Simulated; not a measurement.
# GaN (P6_3mc): a single-point run

Aim: a sound single-point run of GaN (P6_3mc). The structure is shown as the input types it.

The COD entry's cell or inner coordinates are ideal or old and differ from later refinements, so a difference from it is no clean test against experiment.

Method: DFT PBE, scalar-relativistic, plane waves, PAW.

## (1) The starting structure

Symmetry: P6_3mc, No. 186, hexagonal system. Conventional cell: a = 3.218 Å, b = 3.218 Å, c = 5.243 Å, α = 90.00°, β = 90.00°, γ = 120.00°. Ga (site symmetry 3m) is surrounded by 4 N at 1.97 to 1.98 Å. N (site symmetry 3m) has 4 Ga at 1.97 to 1.98 Å in its first shell of neighbours.

Coordinates:

```xyz
4
Lattice="3.2184 0.0000 0.0000 -1.6092 2.7872 0.0000 0.0000 0.0000 5.2432" Properties=species:S:1:pos:R:3 pbc="T T T"
Ga    0.0000    1.8581   -0.0045
Ga    1.6092    0.9291    2.6170
N     0.0000    1.8581    1.9707
N     1.6092    0.9291    4.5923
```

## (2) The calculation

input.yaml

```yaml
crystal:
  lattice:
    - [3.218375401305, 7.886748393487e-11, 0.0]
    - [-1.609187700721, 2.787194856406, 0.0]
    - [0.0, 0.0, 5.2431616843]
  atoms:
    - { symbol: Ga, position: [0.3333333333333, 0.6666666666667, -0.0008648221] }
    - { symbol: Ga, position: [0.6666666666667, 0.3333333333333, 0.4991351779] }
    - { symbol: "N", position: [0.3333333333333, 0.6666666666667, 0.3758648221] }
    - { symbol: "N", position: [0.6666666666667, 0.3333333333333, 0.8758648221] }
basis:
  ecutwfc: 420
  ecutrho_ratio: 4
kpoints:
  mp_grid: { grid: [12, 12, 8] }
hamiltonian:
  xc: pbe
scf:
  occupations: { method: gaussian, width: 5.0 }
  max_iter: 100
output:
  forces: true
  stress: true
```

Run with:

```console
> dft run input.yaml --threads 4 --pin off --max-ram 7168MiB --backend cpu --events-out ev --progress --plain --runs-dir out
```

**Question.** How will this run end, and is anything wrong with its input?

The run converged and reported no error. It gives a pressure of 26 GPa, which is large; a structure far from rest gives such values too, whatever the setting.

In the input, scf.occupations.width is 5.0. A smearing this wide moves electrons out of filled levels into empty ones.

Run again and compare: set scf.occupations.width to 0.05.

Timing: of two timed runs behind this (inputs of 4 atoms), the shorter needed 4.2 s of wall time and the longer 25 s, on 4 threads of Arm Neoverse V2. Of these: PBE single point, 25 s. The hosts were shared, so the times are rough. The program was a development build.
